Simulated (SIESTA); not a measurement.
Fe2O3 (Hematite):

```
Fe O
1.0
     2.51900    1.45435    4.59067
    -2.51900    1.45435    4.59067
     0.00000   -2.90869    4.59067
Fe O
4 6
Direct
  0.35530 0.35530 0.35530
  0.14470 0.14470 0.14470
  0.64470 0.64470 0.64470
  0.85530 0.85530 0.85530
  0.55590 0.25000 0.94410
  0.25000 0.94410 0.55590
  0.94410 0.55590 0.25000
  0.44410 0.75000 0.05590
  0.75000 0.05590 0.44410
  0.05590 0.44410 0.75000
```

Program: SIESTA 5.4.2. Alike in all runs: task band structure; spin collinear, ferromagnetic start; cell as given; k mesh 5 × 5 × 5; smearing fermi-dirac 0.05 eV; grid cutoff 800 Ry.

Question: Order these runs on this cell by their pressure, lowest first.
A. level BLYP; potentials or basis PseudoDojo 0.4 standard (PBE files), DZP (energy shift 0.002 Ry); energy shift 0.002 Ry
B. level PBE; potentials or basis PseudoDojo 0.4 standard (PBE files), TZDP (energy shift 0.002 Ry); energy shift 0.002 Ry
C. level PBE; potentials or basis PseudoDojo 0.4 standard (PBE files), TZP (energy shift 0.01 Ry); energy shift 0.01 Ry
D. level PBEsol; potentials or basis PseudoDojo 0.4 standard (PBEsol files), DZP (energy shift 0.002 Ry); energy shift 0.002 Ry
E. level vdW-DF-cx; potentials or basis PseudoDojo 0.4 standard (PBE files), DZP (energy shift 0.002 Ry); energy shift 0.002 Ry

Answer: E (-11.4 GPa), D (-8.9 GPa), C (-1.1 GPa), B (1.3 GPa), A (4.3 GPa).

Caveats: semicore shells carry a single zeta, which can move pressures by several GPa and volumes by a few percent; the basis of atomic orbitals isn't converged, which shifts pressures, moduli and gaps; only a ferromagnetic start was run, and an antiferromagnetic order may lie lower in energy; the potentials were made for another functional, which shifts forces and pressure (some runs).

Not every run made on this cell is shown here.

Wall times with 10 atoms in the input: BLYP band structure, 5.9 min; vdW-DF-cx band structure, 8.4 min; PBEsol band structure, 8.6 min; PBE band structure (2 runs), 5.2 to 13 min each. They ran on one thread of various AMD EPYC, Arm Neoverse and Intel Xeon processors. Launch command of the longest: `siesta < Fe2O3.fdf > Fe2O3.out 2>&1`. Each time covers all that its run computed. The hosts were shared with other jobs, which can slow a run.
